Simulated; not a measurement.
Sn: the effect of target pressure

The system is Sn.

```
Sn
1.0
    -2.94014    2.94014    1.59930
     2.94014   -2.94014    1.59930
     2.94014    2.94014   -1.59930
Sn
2
Direct
  0.00000 0.00000 0.00000
  0.75000 0.25000 0.50000
```

Alike in all runs:

| Property | Result |
| --- | --- |
| Program | unnamed code |
| Task | relaxation of cell and atoms |
| Functional | PBEsol |
| Potentials or basis | all-electron LAPW, scalar-relativistic |
| Basis error allowed | 0.001 eV/atom |
| k mesh | 9 × 9 × 9 |
| Occupations | fermi-dirac, width 0.05 eV |
| Spin | no spin polarisation |

Each run relaxes the cell or the atoms first.

```csv
target pressure,relaxed volume (Å³/atom)
0 GPa,26.89
5 GPa,24.94
10 GPa,23.58
20 GPa,?
30 GPa,20.39
```

Problem. What does the run with target pressure 20 GPa give?

Solution. Relaxed volume 21.71 Å³/atom.

Worked out: In Murnaghan's law V^(-B') rises as a straight line in P. The other rows fit best with B' = 4.3, V0 = 26.89 Å³/atom and B0 = 56 GPa, which gives 21.68 Å³/atom at 20 GPa, against the run's 21.71.

Caveats: the volume moved by over 15 % (some runs).

Run times: 5 timed runs behind this (PBEsol cell relaxation; inputs of 2 atoms) took 59 s to 1.8 min of wall time each (median 68 s), on one thread of AMD EPYC 7R43 (Zen 3). The hosts were shared, and the program was a development build.
